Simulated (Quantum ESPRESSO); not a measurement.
Set up this calculation in Quantum ESPRESSO 7.5, as the native input.

- Task: single point
- Functional: PBE0
- Potentials or basis: SG15 PBE 1.2
- Cutoff: 952 eV
- Density cutoff: 3810 eV
- k mesh: 4 × 4 × 4
- Occupations: fermi-dirac, width 0.05 eV
- Spin: no spin polarisation
- Share of exact exchange: 0.05
- q mesh for exact exchange: 4 × 4 × 4
- Cutoff for exact exchange: 1904.8 eV
- Mixing beta: 0.5
- Most SCF iterations: 120
- SCF threshold: 1e-07 Ry

The system is Pd.

```
CELL_PARAMETERS angstrom
0.00000 1.94650 1.94650
1.94650 0.00000 1.94650
1.94650 1.94650 0.00000
ATOMIC_POSITIONS crystal
Pd 0.00000 0.00000 0.00000
```

The input as run:

pw.in

```
&CONTROL
  calculation = 'scf'
  prefix = 'pwscf'
  outdir = './tmp'
  pseudo_dir = './pseudo'
  tprnfor = .true.
  disk_io = 'nowf'
/
&SYSTEM
  ibrav = 0
  nat = 1
  ntyp = 1
  ecutwfc = 70
  nbnd = 14
  input_dft = 'pbe0'
  occupations = 'smearing'
  smearing = 'fd'
  degauss = 0.00367493
  nqx1 = 4
  nqx2 = 4
  nqx3 = 4
  ecutfock = 140
  exx_fraction = 0.05
/
&ELECTRONS
  conv_thr = 1d-07
  electron_maxstep = 120
  mixing_beta = 0.5
  adaptive_thr = .true.
/
ATOMIC_SPECIES
Pd   106.4200 Pd_ONCV_PBE-1.2.upf
CELL_PARAMETERS angstrom
   0.0000000000    1.9465000000    1.9465000000
   1.9465000000    0.0000000000    1.9465000000
   1.9465000000    1.9465000000    0.0000000000
ATOMIC_POSITIONS crystal
Pd     0.0000000000    0.0000000000    0.0000000000
K_POINTS automatic
4 4 4 0 0 0
```

Potentials or basis: SG15 PBE 1.2.

Launch:

```sh
$ OMP_NUM_THREADS=1 mpirun -n 2 pw.x -nk 2 -in pw.in > pw.out
```

Results of the run:

| Quantity | Value |
| --- | --- |
| Band gap on the k mesh | none (metal or under the smearing width) |

Caveat: the k mesh is coarse (spacing up to 0.70 Å⁻¹), so the values aren't converged, least of all with exact exchange; the mesh is coarse for exact exchange, which widens gaps.

It took 19 s on 2 MPI ranks on Arm Neoverse V2, with other jobs on the host, peak memory 0.32 GiB a rank.
